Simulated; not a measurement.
A 3-atom cell of K2Te started from a crystallographic database, relaxed with r2SCAN, was run in a PAW code under altered settings. All numbers are computed, without spin polarisation but where a row says otherwise.

```yaml
crystal:
  lattice:
    - [0.00000, 4.09087, 4.09087]
    - [4.09087, 0.00000, 4.09087]
    - [4.09087, 4.09087, 0.00000]
  atoms:
    - { symbol: K, position: [0.25000, 0.25000, 0.25000] }
    - { symbol: K, position: [0.75000, 0.75000, 0.75000] }
    - { symbol: Te, position: [0.00000, 0.00000, 0.00000] }
```

The base run's other keys:
```yaml
kpoints:
  mp_grid: { grid: [2, 2, 2] }
hamiltonian:
  xc: hse06
scf:
  occupations: { method: fixed }
  n_extra_bands: 4
```

It takes 10 iterations with 2685 plane waves at 420 eV and 3 k points, and leaves a mean stress of +0.19 GPa. The gap over this mesh is 2.953 eV. It ran on 4 threads of Intel(R) Xeon(R) 6975P-C (Granite Rapids), on a shared host.

Outcomes, with energy and stress as changes against the base:
```
                                 setting            outcome  ΔF (meV/atom)  Δ mean stress (GPa)  gap on the mesh (eV)  iterations  wall time
                      hamiltonian.xc: hf          converged              –                 +1.6                 8.118          20      6.2 s
   PBE hybrid, exx coeff 0.5, unscreened          converged              –                 -0.2                 5.199          17      5.6 s
   PBE hybrid, exx coeff 0.2, unscreened          converged              –                  0.0                 3.350          10      3.9 s
PBE hybrid, exx coeff 0.2, omega 0.5 1/Å          converged              –                 +0.1                 2.428          10        5 s
               scf.exx.max_outer_iter: 2          converged            0.0                  0.0                 2.953          16      4.9 s
  kpoints.mp_grid.shift: [0.5, 0.5, 0.5]  converged, warned            -37                 -0.1                 3.970          12      4.3 s
```
A dash marks a value that wasn't obtained or can't be compared. Stress is positive in compression. Its mean hides that meshes of lower symmetry stress the axes unequally. The base took 4.5 s. The base's mesh is coarse for a hybrid, so its own values aren't converged.

- hamiltonian.xc: hf. The mean stress moves by +1.6 GPa and the gap on the mesh by +5.165 eV (to 8.118). It's another functional on the same cell, so totals aren't comparable.
- PBE hybrid, exx coeff 0.5, unscreened. That is 50 % exact exchange, at all ranges, against HSE06's 25 % screened at 0.208 1/Å. The mean stress moves by -0.2 GPa and the gap on the mesh by +2.246 eV (to 5.199). Totals of different functionals aren't comparable.
- PBE hybrid, exx coeff 0.2, omega 0.5 1/Å. That is 20 % exact exchange, screened with ω = 0.5 1/Å, against HSE06's 25 % screened at 0.208 1/Å. The mean stress moves by +0.1 GPa and the gap on the mesh by -0.525 eV (to 2.428). Totals of different functionals aren't comparable.
- kpoints.mp_grid.shift: [0.5, 0.5, 0.5]. The free energy moves by -37 meV an atom, the mean stress by -0.1 GPa and the gap on the mesh by +1.017 eV (to 3.970). The mesh breaks the crystal's symmetry, so the stress, and any force that symmetry no longer fixes, lose it too. The gap changes mostly because other points are sampled; a mesh that misses a band edge overestimates it. Warned: symmetry narrowed by mesh.

Within 1 meV an atom, 0.1 GPa and 0.005 eV of the base stay: scf.exx.max_outer_iter: 2.

No spin-orbit coupling is included; it can move band edges with weight on the heavy atoms by tenths of an eV.

The stress of a hybrid is loosely converged in these runs.

The meshes of the hybrids are coarse, so their gaps aren't converged to the digits shown.
